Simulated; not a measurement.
A (100) slab of BaTiO3 (Amm2 (No. 38)), 6 planes, outer planes BaO (top) and TiO2 (bottom), with 15 atoms (Ba3Ti3O9) in a surface cell of A = 16.857 Å², as cut from the bulk:

```
CELL_PARAMETERS angstrom
4.10582 0.00000 0.00000
0.03584 4.10567 0.00000
0.00000 0.00000 24.93098
ATOMIC_POSITIONS crystal
Ti 0.47219 0.47219 0.30083
O 0.50684 0.02363 0.30083
O 0.02363 0.50684 0.30083
Ba 0.98840 0.98840 0.38050
O 0.51271 0.51271 0.38050
Ti 0.47219 0.47219 0.46017
O 0.50684 0.02363 0.46017
O 0.02363 0.50684 0.46017
Ba 0.98840 0.98840 0.53983
O 0.51271 0.51271 0.53983
Ti 0.47219 0.47219 0.61950
O 0.50684 0.02363 0.61950
O 0.02363 0.50684 0.61950
Ba 0.98840 0.98840 0.69917
O 0.51271 0.51271 0.69917
```

Computed with an electronic-structure code, DFT PBE, scalar-relativistic, plane waves, PAW. Cutoff 420 eV; k points 7×7×1 on the computed 15-atom cell (Γ-centred); Gaussian smearing, width 0.05 eV; no spin polarisation. The cell repeats along c with a dipole correction in the vacuum.

Against the same 15 atoms in the bulk, the slab as cut lies 2.251 eV higher and the relaxed slab 1.918 eV higher.

Question: Work out the surface energy before and after relaxation.

Answer: The slab has two faces, so γ = (E_slab − N·E_bulk)/(2A), the mean of both. As cut: 2.251/(2 × 16.857) = 0.0668 eV/Å², and 1 eV/Å² = 16.02 J/m², so γ = 1.07 J/m². Relaxed: 1.918/(2 × 16.857) = 0.0569 eV/Å² = 0.91 J/m². Relaxation recovers 15 % of the cost of cutting.

Question: What is the ideal work of this cut, per area?

Answer: Griffith's ideal work is 2γ: 2.14 J/m² if the new faces stay rigid, 1.82 J/m² if they relax. One thickness was run, 6 planes, so γ can still shift with it.

Wall-clock times, where recorded: PBE single point (15 atoms), 25 s on 2 threads of Intel Xeon 6975P-C (Granite Rapids); PBE cell relaxation (5 atoms), 48 s on 2 threads of AMD EPYC 9R45 (Zen 5); PBE relaxation (15 atoms), 2.5 min on 2 threads of Intel Xeon 6975P-C (Granite Rapids). The times give a sense of scale, and aren't a controlled comparison. The hosts were shared with other jobs. The program was a development build.
